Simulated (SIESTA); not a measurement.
Slab: MgCl2, a slab with vacuum.

```
Cl Mg
1.0
     3.64100    0.00000    0.00000
    -1.82050    3.15320    0.00000
     0.00000    0.00000   23.65342
Cl Mg
4 2
Cartesian
  1.8205 1.0511 7.5000
  0.0000 2.1021 10.2264
  1.8205 1.0511 13.4270
  0.0000 2.1021 16.1534
  0.0000 0.0000 8.8632
  0.0000 0.0000 14.7902
```

Base run:

- Program: SIESTA 5.4.2
- Functional: vdW-DF-C09
- Potentials or basis: PseudoDojo 0.4 standard (PBE files)
- Basis: DZP (energy shift 0.003 Ry; two zetas on semicore shells)
- Grid cutoff: 800 Ry
- Energy shift: 0.003 Ry
- k mesh: 8 × 8 × 1
- Occupations: fermi-dirac, width 0.05 eV
- Spin: no spin polarisation

Its results: band gap on the k mesh 6.06 eV, indirect (least direct gap 6.12 eV); largest force 0.365 eV/Å.

Q: The run is repeated on the same cell with these changes: functional from vdW-DF-C09 to vdW-DF-cx. What comes out?

A: Band gap on the k mesh 6.16 eV, indirect (least direct gap 6.22 eV); largest force 0.404 eV/Å.

Caveats: the potentials were made for another functional, which shifts forces and pressure; the basis of atomic orbitals isn't converged, which shifts pressures, moduli and gaps.

A k mesh can miss the band edges.

Wall-clock times with 6 atoms in the input: vdW-DF-cx single point, 2.1 min; vdW-DF-C09 single point, 2.1 min. They ran on one thread of Intel Xeon 6975P-C (Granite Rapids). Launch command: `siesta < MgCl2.fdf > MgCl2.out 2>&1`. This isn't a like-for-like benchmark. The hosts were shared with other jobs, which can slow a run.
